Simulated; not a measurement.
An input for the program (HCl):

The input run.py:

```python
import json

import ase.io
import numpy as np
import spglib
from ase.calculators.calculator import CalculationFailed, Calculator
from ase.stress import full_3x3_to_voigt_6_stress
from ase.units import GPa

import dft as az

class DftCalculator(Calculator):
    implemented_properties = ["energy", "free_energy", "forces", "stress", "magmom"]

    def calculate(self, atoms, properties, system_changes):
        super().calculate(atoms, properties, system_changes)
        structure = atoms.copy()
        structure.set_constraint()
        structure.set_momenta(None)
        structure.set_masses(None)
        outcome = (
            az.Crystal.from_ase(structure)
            .calculation()
            .basis(xc_grid=2)
            .kpoints(6, 6, 6)
            .functional("b3lyp", dispersion="d3bjatm")
            .pseudopotentials(kind="nc", source="spms")
            .scf(algorithm="direct_min", tolerance=2e-10)
            .occupations(method="cold", width=0.1)
            .forces()
            .stress()
            .run(threads=2)
        )
        if not outcome.report["converged"]:
            raise CalculationFailed("SCF not converged")
        report = outcome.report
        self.results = {
            "free_energy": report["lagrangian_ev"],
            "energy": report["lagrangian_ev"],
            "forces": np.array(report["forces_ev_ang"]),
            "stress": -GPa * full_3x3_to_voigt_6_stress(report["stress_gpa"]),
            "magmom": report["magnetization_mub"],
        }

np.set_printoptions(precision=5, suppress=True, linewidth=110)
atoms = ase.io.read("HCl.cif")
cell, frac, numbers = spglib.find_primitive((atoms.cell[:], atoms.get_scaled_positions(), atoms.numbers), symprec=1e-5)
atoms = ase.Atoms(numbers, cell=cell, scaled_positions=frac, pbc=True)
atoms.calc = DftCalculator()
print(f"free energy {atoms.get_potential_energy():.6f} eV")
print("forces (eV/A)", atoms.get_forces(), sep="\n")
print("stress (GPa, Voigt, tension positive)", atoms.get_stress() / GPa, sep="\n")
print(f"moment {atoms.get_magnetic_moment():.4f} muB")
```

HCl.cif

```cif
data_HCl
_cell_length_a 4.25073800
_cell_length_b 5.74836200
_cell_length_c 4.34380800
_cell_angle_alpha 90.00000000
_cell_angle_beta 90.00000000
_cell_angle_gamma 90.00000000
_space_group_name_H-M_alt 'Imm2'
_space_group_name_Hall 'I 2 -2'
_space_group_IT_number 44
loop_
_space_group_symop_operation_xyz
'x,y,z'
'-x,-y,z'
'-x,y,z'
'x,-y,z'
'x+1/2,y+1/2,z+1/2'
'-x+1/2,-y+1/2,z+1/2'
'-x+1/2,y+1/2,z+1/2'
'x+1/2,-y+1/2,z+1/2'
loop_
_atom_site_label
_atom_site_type_symbol
_atom_site_symmetry_multiplicity
_atom_site_Wyckoff_symbol
_atom_site_fract_x
_atom_site_fract_y
_atom_site_fract_z
_atom_site_occupancy
Cl1 Cl 2 a 0.0000000000 0.0000000000 0.9814760000 1
H1 H 2 a 0.0000000000 0.0000000000 0.6865240000 1
```

Potentials or basis: SPMS NC.

Launch:

```sh
$ python run.py
```

Task: What does the program do with it?

Result: The run stopped without a result. It printed:

Output:

```text
Traceback (most recent call last):
  File "run.py", line 52, in <module>
  File "run.py", line 33, in calculate
  [frames inside libraries left out]
dft.RefusalError: scf.algorithm: direct_min / scf.convergence.dm_fallback with hamiltonian.xc: <hybrid> without scf.eigensolver.kind.support_functions — direct minimisation on plane waves has no term of exact exchange; use an LDA or a GGA, or take scf.algorithm: direct_min and scf.convergence.dm_fallback out of the deck
```

Time and hardware: the run behind this (2 atoms in its input) lasted 0.63 s of wall time on 2 threads of Arm Neoverse V2. The host was shared with other jobs. The program was a development build.
